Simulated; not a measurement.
The system is EuMg2Bi2.

```xyz
5
Lattice="4.7716 0.0000 0.0000 -2.3858 4.1323 0.0000 0.0000 0.0000 7.8365" Properties=species:S:1:pos:R:3 pbc="T T T"
Bi    0.0000    2.7549    5.8780
Bi    2.3858    1.3774    1.9585
Eu    0.0000    0.0000    0.0000
Mg    0.0000    2.7549    2.9183
Mg    2.3858    1.3774    4.9182
```

Base run:

- Program: an electronic-structure code
- Functional: PBE
- Potentials or basis: built-in PAW
- Cutoff: 420 eV (not typed: the program's choice for these potentials)
- k mesh: 6 × 6 × 3
- Occupations: fermi-dirac, width 0.05 eV
- Spin: collinear spin, ferromagnetic start
- Starting moments: [0.0, 0.0, 7.0, 0.0, 0.0] μB
- Fixed moment: 7 μB

Its results: pressure 1.2 GPa; site moments Bi -0.02; Eu +6.89; Mg -0.00 μB; largest force 0.172 eV/Å.

Q: The run is repeated on the same cell with these changes: fixed moment from 7 μB to 8.8 μB; moments at the start from [0.0, 0.0, 7.0, 0.0, 0.0] to [0.0, 0.0, 8.8, 0.0, 0.0]. What comes out?

A: Pressure 2.1 GPa; site moments Bi +0.16; Eu +7.09; Mg +0.07 μB; largest force 0.145 eV/Å.

Caveats: the total moment is fixed, so each spin has its own Fermi level; the thresholds are loose for stress.

Of two timed runs behind this (PBE single point; inputs of 5 atoms), the shorter needed 19 s of wall time and the longer 22 s, on 2 threads of Arm Neoverse N1. Launch command: `dft run input.yaml --threads 2 --pin off --max-ram 5632MiB --backend cpu --events-out ev --progress --plain --runs-dir out`. The hosts were shared, so the times are rough. The program was a development build.
